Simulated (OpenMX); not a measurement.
Runs of OpenMX 3.8.5 on BiSe. The structure is cubic, space group Fm-3m (No. 225). Conventional cell: a = 5.990 Å, b = 5.990 Å, c = 5.990 Å, α = 90.00°, β = 90.00°, γ = 90.00°. Bi (site symmetry m-3m) is surrounded by 6 Se at 3.00 Å. Around Se (site symmetry m-3m) lie 6 Bi at 3.00 Å. Measurements of this composition are mostly on another form, of space group No. 164.

```tsv
task	level	potentials or basis	spin	cell	other keys	gap on the mesh (eV)	pressure (GPa)	moment (μB)
single point	PBE	OpenMX 2013 PBE set, Bi8.0-s3p2d2f1, Se7.0-s3p2d2, fixed grid of 48 × 48 × 48 points	collinear, ferromagnetic start	strain xx of -0.005 (engineering), atoms clamped	scf.eigen.lib = lapack; scf.lapack.dste = dstevx	none	(a)	0.00
single point	PBE	OpenMX 2013 PBE set, Bi8.0-s3p2d2f1, Se7.0-s3p2d2, fixed grid of 48 × 48 × 48 points	collinear, ferromagnetic start	strain xx of 0.005 (engineering), atoms clamped	scf.eigen.lib = lapack; scf.lapack.dste = dstevx	none	6.2	0.00
atomic charges	LDA	OpenMX 2013 LDA set, Bi8.0-s3p2d2, Se7.0-s3p2d1, grid cutoff 500 Ry	off	atoms moved at random, drawn with an rms of 0.02 Å	-	none	2.4	-
single point	PBE	OpenMX 2013 PBE set, Bi8.0-s3p2d2f1, Se7.0-s3p2d2, fixed grid of 48 × 48 × 48 points	collinear, ferromagnetic start	strain yz of 0.005 (engineering), atoms clamped	scf.eigen.lib = lapack; scf.lapack.dste = dstevx	none	6.6	0.00
single point	PBE	OpenMX 2013 PBE set, Bi8.0-s3p2d2f1, Se7.0-s3p2d2, grid cutoff 500 Ry	collinear, ferromagnetic start	as given	scf.eigen.lib = lapack; scf.lapack.dste = dstevx	none	6.6	0.00
single point	PBE	OpenMX 2013 PBE set, Bi8.0-s3p2d2f1, Se7.0-s3p2d2, fixed grid of 48 × 48 × 48 points	collinear, ferromagnetic start	strain yz of -0.005 (engineering), atoms clamped	scf.eigen.lib = lapack; scf.lapack.dste = dstevx	none	6.6	0.00
electrostatic potential	LDA	OpenMX 2013 LDA set, Bi8.0-s3p2d2f1, Se7.0-s3p2d2, grid cutoff 500 Ry	off	cell strained at random at fixed volume	-	none	1.9	-
```

Alike in all rows: k mesh 9 × 9 × 9; smearing fermi-dirac 0.05 eV.

**Question.** Estimate the missing entries.

**Answer.** (a) 7.0.

Caveats: spin-orbit coupling is left out, which moves the levels of the heavy elements; the basis of atomic orbitals isn't converged, which shifts pressures, moduli and gaps.

A k mesh can miss the band edges, and the runs leave out spin-orbit coupling on Bi, Se.

A gap of «none» marks a metal or a gap under the smearing width.

Cost: 7 timed runs behind this (inputs of 2 atoms) took 2.2 to 5.9 min of wall time each (median 4.8 min), on one thread of Arm Neoverse V1 or Intel Xeon Platinum 8581C (Emerald Rapids). Launch command of the longest: `openmx BiSe.dat -nt 1 > BiSe.std`. The hosts were shared, so the times are rough.
